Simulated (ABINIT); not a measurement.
Write the native input for ABINIT 10.8.3 (patched build) that does the following.

| Property | Result |
| --- | --- |
| Task | single point |
| Functional | PBE |
| Potentials or basis | JTH PAW PBE v2.0 |
| Cutoff | 544 eV |
| k mesh | 9 × 9 × 8 |
| Occupations | fermi-dirac, width 0.05 eV |
| Spin | no spin polarisation |
| Hubbard terms | Hf d U = 2 eV |
| Double counting (usepawu) | 1 |
| Fine-grid cutoff | 1088.46 eV |

The system is HfS.

```xyz
2
Lattice="3.3852 0.0000 0.0000 -1.6926 2.9317 0.0000 0.0000 0.0000 3.4292" Properties=species:S:1:pos:R:3 pbc="T T T"
Hf    0.0000    0.0000    0.0000
S     1.6926    0.9772    1.7146
```

The cell comes from a database or a generator and needn't be the stable form of this composition.

The input as run:

run.abi

```
# Pseudopotentials
pp_dirpath "./"
pseudos "Hf.GGA_PBE-JTH.xml, S.GGA_PBE-JTH.xml"

# Structure
acell 6.3970933118 6.3970933117 6.4803167811
rprim
     1.0000000000     0.0000000000     0.0000000000
    -0.5000000000     0.8660254038     0.0000000000
     0.0000000000     0.0000000000     1.0000000000
ntypat 2
znucl 72 16
natom 2
typat 1 2
xred
     0.0000000000     0.0000000000     0.0000000000
     0.6666666667     0.3333333333     0.5000000000

# Plane-wave basis
ecut 20.0
pawecutdg 40.0
pawxcdev 0

# k points
kptopt 1
ngkpt 9 9 8
nshiftk 1
shiftk 0.0 0.0 0.0

# Exchange and correlation
ixc 11

# Bands and occupations
nband 13
occopt 3
tsmear 0.05 eV

# DFT+U
usepawu 1
lpawu 2 -1
upawu 2.0 0.0 eV
jpawu 0.0 0.0 eV

# SCF cycle
nstep 100
tolvrs 1.0e-9

# Output
iomode 3
prtwf 0
prtden 0
prteig 0
prtebands 0
enunit 2
```

Potentials or basis: JTH PAW PBE v2.0.

The run is started by

```sh
$ abinit run.abi > log 2>&1
```

Results of the run:

* Pressure: 5.2 GPa
* Band gap on the k mesh: none (metal or under the smearing width)
* Valence electrons inside the program's atomic spheres: Hf 9.50; S 3.70

Caveat: U without spin polarisation on a metal has little footing.

It took 23 s on 1 thread of Arm Neoverse V1, with other jobs on the host, peak memory 0.12 GiB.
